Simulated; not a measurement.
# Calculated 176Lu nuclear quadrupole resonance for Lu2SiO5

Cell: a structure deposited in the COD whose atoms were relaxed with PBE, the cell held.

Space group P2_1/c (No. 14); a = 8.9870, b = 6.7060, c = 6.5951 Å, β = 104.18°.

| site | Wyckoff | site symmetry | x | y | z |
| --- | --- | --- | --- | --- | --- |
| Lu1 | 4e | 1 | 0.5299 | 0.6226 | 0.2306 |
| Lu5 | 4e | 1 | 0.1355 | 0.1398 | 0.4655 |
| Si | 4e | 1 | 0.2010 | 0.5939 | 0.4843 |
| O13 | 4e | 1 | 0.1035 | 0.7935 | 0.4903 |
| O17 | 4e | 1 | 0.2115 | 0.4345 | 0.6810 |
| O21 | 4e | 1 | 0.3866 | 0.6410 | 0.5117 |
| O25 | 4e | 1 | 0.1304 | 0.4407 | 0.2929 |
| O29 | 4e | 1 | 0.3887 | 0.3806 | 0.0692 |

One atom of each set is listed.

All values are calculated (DFT, PBE, plane waves and PAW, scalar-relativistic, 420 eV cutoff, Γ-centred 3×3×3 k-points, Fermi–Dirac smearing 0.02 eV), not measured.

176Lu: I = 7, Q = 4970 mb (year-2017 value). Static lattice, zero field.

**Question.** Predict the zero-field 176Lu lines of each site.

**Answer.** The lines follow from diagonalising the quadrupole Hamiltonian. At large η the states mix, and weaker lines appear at sums of the main ones; lines under 5 % of the strongest are left out.

```
site  atoms  V_zz (10²¹ V/m²)  C_Q (MHz)     η                                                                                                                                                                                    line frequencies (MHz)
 Lu1      4             -27.0      -3249  0.20                          0.00325, 0.175, 3.82, 4.17, 33.8, 37.9, 71.6, 98.0, 110.2, 114.4, 132.0, 144.0, 148.2, 165.8, 182.3, 182.4, 186.4, 186.6, 239.4, 239.4, 239.6, 239.6, 293.5, 293.5, 293.5, 347.2
 Lu5      4            -19.86      -2386  0.99  0.00597, 0.00692, 0.339, 0.386, 6.57, 7.24, 45.0, 47.6, 92.6, 120.6, 123.9, 127.8, 130.5, 168.1, 168.9, 175.4, 175.5, 189.4, 189.8, 191.9, 192.2, 196.7, 197.1, 198.5, 198.8, 235.9, 236.2, 238.0, 238.4
```

**Question.** And for ¹⁷⁵Lu (I = 7/2, Q = 3490 mb) on Lu1?

**Answer.** C_Q scales with Q to -2282 MHz, with lines at 184.3, 319.6, 487.0 MHz.

At this cell the principal stresses reach 5 GPa in size with PBE, which can matter for small gradients. Without spin–orbit coupling the gradients at and beside Lu can be off by some per cent, at some sites by more.

The relaxation (6 steps) took 46 s of wall time (2.8 min of CPU time) and 2.1 GiB at its peak, on 4 threads of AMD EPYC 9R45 96-Core Processor (Zen 5) (x86_64; 16 cores open to the job, memory cap 8.0 GiB, no GPU), a shared host with a load of 0.7 a core.
